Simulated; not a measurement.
Crystal: WO3.

```
CELL_PARAMETERS angstrom
7.29800 0.00000 0.00000
-3.64900 6.32025 0.00000
0.00000 0.00000 3.89900
ATOMIC_POSITIONS crystal
W 0.00000 0.50000 0.00000
W 0.50000 0.50000 0.00000
W 0.50000 0.00000 0.00000
O 0.42400 0.21200 0.00000
O 0.21200 0.78800 0.00000
O 0.78800 0.57600 0.00000
O 0.57600 0.78800 0.00000
O 0.78800 0.21200 0.00000
O 0.21200 0.42400 0.00000
O 0.00000 0.50000 0.50000
O 0.50000 0.50000 0.50000
O 0.50000 0.00000 0.50000
```

| Quantity | Value |
| --- | --- |
| Program | unnamed code |
| Task | relaxation of cell and atoms |
| Functional | PBEsol |
| Potentials or basis | built-in PAW |
| Cutoff | 420 eV (not typed: the program's choice for these potentials) |
| k mesh | 3 × 3 × 5 |
| Occupations | fermi-dirac, width 0.05 eV |
| Spin | no spin polarisation |

At the start: volume 14.99 Å³/atom.

Question: Where does the relaxation end?

Answer: It ends after 7 steps and the volume is 14.97 Å³/atom (-0.1 %); space group P6/mmm (No. 191, to 0.05 Å).

The path:
| step | energy change (eV) | largest force (eV/Å) | volume (Å³) |
| --- | --- | --- | --- |
| 1 | 0.0000 | 0.1329 | 179.84 |
| 2 | -0.2718 | 0.0534 | 179.55 |
| 3 | -0.2722 | 0.0039 | 179.67 |
| 4 | -0.2724 | 0.0001 | 179.63 |
| 5 | -0.2757 | 0.0001 | 179.63 |
| 6 | -0.2756 | 0.0002 | 179.68 |
| 7 | -0.2756 | 0.0002 | 179.68 |

Final structure:
```cif
data_structure
_symmetry_space_group_name_H-M 'P 1'
_symmetry_Int_Tables_number 1
_cell_length_a 7.3894
_cell_length_b 7.3894
_cell_length_c 3.7996
_cell_angle_alpha 90.000
_cell_angle_beta 90.000
_cell_angle_gamma 120.000
_cell_volume 179.68
loop_
_atom_site_label
_atom_site_type_symbol
_atom_site_fract_x
_atom_site_fract_y
_atom_site_fract_z
_atom_site_occupancy
W1 W 0.00000 0.50000 0.00000 1
W2 W 0.50000 0.50000 0.00000 1
W3 W 0.50000 0.00000 0.00000 1
O1 O 0.42914 0.21457 0.00000 1
O2 O 0.21457 0.78543 0.00000 1
O3 O 0.78543 0.57086 0.00000 1
O4 O 0.57086 0.78543 0.00000 1
O5 O 0.78543 0.21457 0.00000 1
O6 O 0.21457 0.42914 0.00000 1
O7 O 0.00000 0.50000 0.50000 1
O8 O 0.50000 0.50000 0.50000 1
O9 O 0.50000 0.00000 0.50000 1
```

Caveat: the plane-wave basis is chosen anew once the cell has moved, so the energies of steps on either side of that aren't comparable; the pressure holds a Pulay correction of +0.6 GPa for the finite cutoff; the PAW data sets come from PBE, with cores solved anew for the run's functional, which leaves a small shift of forces and pressure.

A run of the PBEsol cell relaxation behind this (12 atoms in its input) took 14 s of wall time on 4 threads of Arm Neoverse V2, with a peak memory of 0.58 GiB. The command was `dft run input.yaml --threads 4 --pin off --max-ram 11264MiB --backend cpu --events-out ev --progress --plain --runs-dir out`. The host was shared, and the program was a development build.
